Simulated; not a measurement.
Telling polymorphs of CaTi2O5 apart by O-17

The numbers come from a DFT calculation (PBE, plane waves and PAW, scalar-relativistic, 420 eV cutoff). Q(O-17) = -25.58 mb, I = 5/2. The cells come from the Materials Project (computed, not necessarily observed phases), with the atoms as given. Calculated pressures reach 2 GPa in size and forces 0.5 eV/Å in them. Spin–orbit coupling is left out.

(1) Rank the structures by their largest O-17 |C_Q|, smallest first.
A.
CaTi2O5
```cif
data_CaTi2O5
_symmetry_space_group_name_H-M 'Cmcm'
_symmetry_Int_Tables_number 63
_cell_length_a 3.8154
_cell_length_b 11.1004
_cell_length_c 11.5055
_cell_angle_alpha 90.000
_cell_angle_beta 90.000
_cell_angle_gamma 90.000
loop_
_atom_site_label
_atom_site_type_symbol
_atom_site_symmetry_multiplicity
_atom_site_Wyckoff_symbol
_atom_site_fract_x
_atom_site_fract_y
_atom_site_fract_z
Ca Ca 4 c 0.5000 0.4015 0.7500
Ti Ti 8 f 0.5000 0.7049 0.5969
O7 O 4 c 0.5000 0.2145 0.2500
O9 O 8 f 0.5000 0.7411 0.0757
O13 O 8 f 0.5000 0.5544 0.6208
```
B.
CaTi2O5
Space group Pmmn:1 (No. 59); a = 3.6170, b = 11.6100, c = 4.8980 Å.

```csv
site,Wyckoff,site symmetry,x,y,z
Ca,2b,mm2,0.5000,0.0000,0.8621
Ti,4e,m..,0.0000,0.8478,0.3928
O7,2a,mm2,0.5000,0.5000,0.4627
O9,4e,m..,0.5000,0.8257,0.5307
O13,4e,m..,0.0000,0.1232,0.0484
```

Answers

(1) B (1.39 MHz), A (1.62 MHz).

Cost: of two timed runs behind this (inputs of 16 atoms), the shorter needed 19 s of wall time and the longer 81 s, on one thread of Arm Neoverse N1 or Intel Xeon 6975P-C (Granite Rapids). Launch command: `dft run input.yaml --threads 1 --pin off --max-ram 2560MiB --backend cpu --events-out ev --progress --plain --runs-dir out`. The hosts were shared, so the times are rough. The program was a development build.
